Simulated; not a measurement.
The system is Bi.

```
Bi
1.0
     3.23838    0.00000    0.00000
     0.00000    3.22164    0.00000
    -0.08045    0.00000    6.44389
Bi
2
Direct
  0.54425 0.00000 0.74958
  0.45575 0.00000 0.25042
```

This isn't the form of Bi at room conditions, which is rhombohedral.

Base run:

| Property | Result |
| --- | --- |
| Program | unnamed code |
| Functional | r2SCAN |
| Potentials or basis | all-electron LAPW, scalar-relativistic |
| Cutoff | 188 eV (chosen from the basis error) |
| Basis error allowed | 0.001 eV/atom |
| k mesh | 8 × 8 × 4 |
| Occupations | fermi-dirac, width 0.05 eV |
| Spin | no spin polarisation |

Its results: pressure 1.1 GPa; largest force 0.026 eV/Å.

**Question.** The run is repeated on the same cell with these changes: functional from r2SCAN to LDA. What comes out?

**Answer.** Pressure -1.7 GPa; largest force 0.018 eV/Å.

Timing: of two timed runs behind this (inputs of 2 atoms), the shorter needed 40 s of wall time and the longer 49 s, on one thread of Arm Neoverse V1. The hosts were shared, so the times are rough. The program was a development build.
